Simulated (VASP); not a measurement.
# SnS (Fm-3m) in VASP: further runs, part 3 of 3

VASP 6.6.1. The steps go on from the part before.

## 5. G0W0 quasiparticle levels, PBE

Contents of POSCAR:

```
SnS
1.0
    0.0000000000      2.9000000000      2.9000000000
    2.9000000000      0.0000000000      2.9000000000
    2.9000000000      2.9000000000      0.0000000000
Sn S
1 1
Direct
    0.5000000000      0.5000000000      0.5000000000
    0.0000000000      0.0000000000      0.0000000000
```

Contents of INCAR.step1:

```
SYSTEM = SnS
ALGO = Fast
EDIFF = 1E-8
ENCUT = 450
GGA = PE
ISMEAR = 0
LASPH = .True.
LCHARG = .False.
LREAL = .False.
LWAVE = .True.
NELM = 100
PREC = Accurate
SIGMA = 0.01
```

Contents of INCAR.step2:

```
SYSTEM = SnS
ALGO = Exact
EDIFF = 1E-8
ENCUT = 450
GGA = PE
ISMEAR = 0
ISTART = 1
LASPH = .True.
LCHARG = .False.
LOPTICS = .True.
LREAL = .False.
LWAVE = .True.
NBANDS = 234
NELM = 1
PREC = Accurate
SIGMA = 0.01
```

Contents of INCAR.step3:

```
SYSTEM = SnS
ALGO = EVGW0
EDIFF = 1E-8
ENCUT = 450
ENCUTGW = 160
GGA = PE
ISMEAR = 0
ISTART = 1
LASPH = .True.
LCHARG = .False.
LREAL = .False.
LWAVE = .False.
NBANDS = 234
NBANDSGW = 18
NELMGW = 1
NOMEGA = 50
PREC = Accurate
PRECFOCK = Fast
SIGMA = 0.01
```

Contents of KPOINTS:

```
k-points
0
Gamma
  4 4 4
  0 0 0
```

Potentials or basis: VASP PAW PBE potentials, release 64 (Sn_d_GW, S_GW).

Started as:

```console
> cat potpaw_PBE.64/Sn_d_GW/POTCAR potpaw_PBE.64/S_GW/POTCAR > POTCAR
> cp INCAR.step1 INCAR
> mpirun -np 1 vasp_std > vasp.out
> cp INCAR.step2 INCAR
> mpirun -np 1 vasp_std > vasp.out
> cp INCAR.step3 INCAR
> mpirun -np 1 vasp_std > vasp.out
```

OUTCAR:

```text
SYSTEM = SnS
   EDIFF = 1E-8
   ENCUT = 450
   ENCUTGW = 160
   GGA = PE
   ISMEAR = 0
   ISTART = 1
   LASPH = .True.
   LREAL = .False.
   NELMGW = 1
   PREC = Accurate
   PRECFOCK = Fast

 ion  position               nearest neighbor table
   1  0.500  0.500  0.500-
   2  0.000  0.000  0.000-

  LATTYP: Found a face centered cubic cell.
 ALAT       =     5.8000000000

  Lattice vectors:

 A1 = (   0.0000000000,   2.9000000000,   2.9000000000)
 A2 = (   2.9000000000,   0.0000000000,   2.9000000000)
 A3 = (   2.9000000000,   2.9000000000,   0.0000000000)

Analysis of symmetry for initial positions (statically):
=====================================================================
 Subroutine PRICEL returns:
 Original cell was already a primitive cell.

 Routine SETGRP: Setting up the symmetry group for a
 face centered cubic supercell.

 Subroutine GETGRP returns: Found 48 space group operations
 (whereof 48 operations were pure point group operations)
 out of a pool of 48 trial point group operations.

The static configuration has the point symmetry O_h .

Analysis of symmetry for dynamics (positions and initial velocities):
=====================================================================
 Subroutine PRICEL returns:
 Original cell was already a primitive cell.

 Routine SETGRP: Setting up the symmetry group for a
 face centered cubic supercell.

 Subroutine GETGRP returns: Found 48 space group operations
 (whereof 48 operations were pure point group operations)
 out of a pool of 48 trial point group operations.

The dynamic configuration has the point symmetry O_h .

 Subroutine INISYM returns: Found 48 space group operations
 (whereof 48 operations are pure point group operations),
 and found     1 'primitive' translations

[... 71 lines left out ...]
   ISPIN  =      1    spin polarized calculation?
   LNONCOLLINEAR =      F non collinear calculations
   LSORBIT =      F    spin-orbit coupling
   LASPH  =      T    aspherical Exc in radial PAW
   ENCUT  =  450.0 eV  33.07 Ry    5.75 a.u.   7.09  7.09  7.09*2*pi/ulx,y,z
   NELM   =     60;   NELMIN=  2; NELMDL=  0     # of ELM steps
   EDIFF  = 0.1E-07   stopping-criterion for ELM
   LREAL  =      F    real-space projection
   EDIFFG = 0.1E-06   stopping-criterion for IOM
   NSW    =      0    number of steps for IOM
   IBRION =     -1    ionic relax: 0-MD 1-quasi-New 2-CG
   NFREE  =      0    steps in history (QN), initial steepest desc. (CG)
   ISIF   =      0    stress and relaxation
   ISYM   =      3    0-nonsym 1-usesym 2-fastsym
   POTIM  = 0.5000    time-step for ionic-motion
   TEBEG  =    0.0;   TEEND  =   0.0 temperature during run
   PSTRESS=    0.0 pullay stress
   NELECT =      20.0000    total number of electrons
   NUPDOWN=      -1.0000    fix difference up-down
   EMIN   =  10.00;   EMAX   =-10.00  energy-range for DOS
   EFERMI =   0.00;   METHOD = LEGACY
   ISMEAR =     0;   SIGMA  =   0.01  broadening in eV -4-tet -1-fermi 0-gaus
   EFERMI_NEDOS =   21; number of points for ismear=-14 and -15
   IALGO  =     38    algorithm
   IMIX   =      4    mixing-type and parameters
     AMIX     =   0.40;   BMIX     =  1.00
     AMIX_MAG =   1.60;   BMIX_MAG =  1.00
  volume/ion in A,a.u.               =      24.39       164.59
  Fermi-wavevector in a.u.,A,eV,Ry     =   1.216214  2.298312 20.125434  1.479178
  Thomas-Fermi vector in A             =   2.351576
   LORBIT       =      0    0 simple, 1 ext, 2 COOP (PROOUT), +10 PAW based schemes
   GGA     = PE    functional components
   LHFCALC =     T    Hartree Fock is set to
   PRECFOCK=fast      Normal, Fast or Accurate (Low or Medium for compatibility)
   ENCUT4O =  -1.0   cutoff for four orbital integrals eV
   NKREDX  =     1    reduce k-point grid by
   NKREDY  =     1    reduce k-point grid by
   NKREDZ  =     1    reduce k-point grid by
   AEXX    =    1.0000 exact exchange contribution
   HFSCREEN=    0.0000 screening length (either q_TF or 0.3 A-1)
   HFSCREENC=   0.0000 screening length for correlation (either q_TF or 0.3 A-1)
   ENCUTFOCK=  -1.0 apply spherical cutoff to Coloumb kernel
   IVDW    =     0    specifies the selected vdW correction
   LEPSILON=     F    determine dielectric tensor
   LRPA    =     F    only Hartree local field effects (RPA)
   LRPAFORCE           =     F    calculate RPA forces
   ENCUTGW             = 160.0    cutoff for response function in eV
   ENCUTGWSOFT         = 128.0    soft cutoff for Coulomb kernel in GW response function in eV
   ENCUTLF             =  -1.0    cutoff for local field effects
   NELMGW              =     1    number of iterations in solving QP/BSE equation
   NELMHF              =     1    number of iterations in the inner HF iteration
   NKREDLFX            =     1    NKREDLFY  =   1   NKREDLFZ  =   1
 non-spin polarized calculation
 Gauss-broadening in eV      SIGMA  =   0.01
  energy-cutoff  :      450.00
  volume of cell :       48.78
 maximum number of plane-waves:      1067
  NGX = 16; NGY = 16; NGZ = 16
   NGX = 15   NGY = 15   NGZ = 15
 maximum number of plane-waves:       229

 QP shifts <psi_nk| G(iteration)W_0 |psi_nk>: iteration 1
 for sc-GW calculations column KS-energies equals QP-energies in previous step
 and V_xc(KS)=  KS-energies - (<T + V_ion + V_H > + <T+V_H+V_ion>^1  + <V_x>^1)

 k-point   1 :       0.0000    0.0000    0.0000
  band No.  KS-energies  QP-energies   sigma(KS)   V_xc(KS)     V^pw_x(r,r')   Z            occupation Imag(sigma)

      1     -16.3986     -18.7435     -21.1252     -17.4980     -27.0244       0.6465       2.0000       0.1500
      2     -16.3986     -18.7435     -21.1252     -17.4980     -27.0244       0.6465       2.0000       0.1500
      3     -16.3986     -18.7435     -21.1252     -17.4980     -27.0244       0.6465       2.0000       0.1500
      4     -16.3915     -18.7673     -21.1650     -17.5174     -27.0976       0.6513       2.0000       0.1709
      5     -16.3915     -18.7673     -21.1650     -17.5174     -27.0976       0.6513       2.0000       0.1709
      6      -8.7857      -8.9689     -12.7907     -12.4836     -20.4351       0.5963       2.0000       1.2077
[... 151 lines left out ...]
      4     -16.3903     -18.7572     -21.1459     -17.5104     -27.0547       0.6511       2.0000       0.1630
      5     -16.3724     -18.7454     -21.1614     -17.5305     -27.0517       0.6535       2.0000       0.1476
      6      -7.3202      -7.5462     -14.0452     -13.6780     -21.1815       0.6155       2.0000       0.9580
[... 10 lines left out ...]
     17      17.2975      17.3716     -10.8300     -10.9343      -4.2695       0.7115       0.0000      -0.6190
     18      18.2096      18.4391     -11.6189     -11.9133      -4.9271       0.7795       0.0000      -0.8961
```

OUTCAR.step1:

```text
SYSTEM = SnS
   EDIFF = 1E-8
   ENCUT = 450
   GGA = PE
   ISMEAR = 0
   LASPH = .True.
   LREAL = .False.
[... 339 lines left out ...]
      2.90000      2.90000      2.90000         0.000000     -0.000000     -0.000000
      0.00000      0.00000      0.00000        -0.000000      0.000000      0.000000
 -----------------------------------------------------------------------------------
    total drift:                                0.000000      0.000000      0.000000

  FREE ENERGIE OF THE ION-ELECTRON SYSTEM (eV)
  ---------------------------------------------------
  free  energy   TOTEN  =        -8.8205152083 eV

  energy  without entropy=       -8.8205152083  energy(sigma->0) =       -8.82051521
```

It took 12 min on 1 thread of Intel Xeon Platinum 8375C at 2.90GHz (Ice Lake), shared host; peak memory 0.53 GiB.

Results:

| Quantity | Value |
| --- | --- |
| Band gap on the k mesh, mean-field level | 0.61 eV, direct |
| Quasiparticle gap | 0.72 eV |
| Least direct quasiparticle gap | 0.72 eV |

Caveat: the k mesh is coarse (spacing up to 0.47 Å⁻¹), so the values aren't converged; bands, screening cutoff and mesh are small and nothing is extrapolated, so the quasiparticle values aren't converged; spin-orbit coupling is left out, which moves the levels of the heavy elements. A k mesh can miss the band edges.
